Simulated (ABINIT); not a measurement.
**MnIr: Hubbard U by linear response with LDA-PZ+U**

Crystal: MnIr.

```xyz
2
Lattice="2.7259 0.0000 0.0000 0.0000 2.7259 0.0000 0.0000 0.0000 3.6430" Properties=species:S:1:pos:R:3 pbc="T T T"
Ir    0.0000    0.0000    0.0000
Mn    1.3629    1.3629    1.8215
```

```
Program                          : ABINIT 10.8.3 (patched build)
Task                             : Hubbard U by linear response
Functional                       : LDA-PZ
Potentials or basis              : JTH PAW LDA v2.0
Cutoff                           : 599 eV
k mesh                           : 5 × 5 × 4
Occupations                      : methfessel-paxton, width 0.136 eV
Spin                             : collinear spin, antiferromagnetic start
Starting moments                 : [0.6, -4.0] μB
Hubbard terms                    : Ir d U = 2 eV
Double counting (usepawu)        : 1
Occupation projector (dmatpuopt) : 3
Perturbed atom                   : 1
Perturbed element                : Ir
Parameter computed               : U
Potential shifts (eV)            : [-0.1, 0.1]
Fine-grid cutoff                 : 1197.3 eV
```

| Property | Result |
| --- | --- |
| Band gap on the k mesh | none (metal or under the smearing width) |
| Net moment | -0.96 μB per cell |
| Site moments | Ir +0.14; Mn -1.07 μB |
| Hubbard U from linear response | 2.78 eV |

Eigenvalues of the final occupation matrices:
```
  site  spin  trace               eigenvalues
atom 1     1   3.30  0.59 0.63 0.68 0.68 0.72
atom 1     2   3.17  0.57 0.63 0.63 0.65 0.70
```

It took 3.4 min on 1 thread of Intel(R) Xeon(R) Platinum 8488C (Sapphire Rapids), with other jobs on the host, peak memory 0.13 GiB.

Caveat: the k mesh is coarse (spacing up to 0.46 Å⁻¹), so the values aren't converged; the shifted atom has its images in every cell, so this scalar value isn't converged in cell size and belongs to these projectors alone; the moment fell far below its start of 4 μB, so a state of higher moment may lie lower in energy; the U is typed as a test and isn't derived for this compound. The state reached can hang on the start; a lower one may exist.
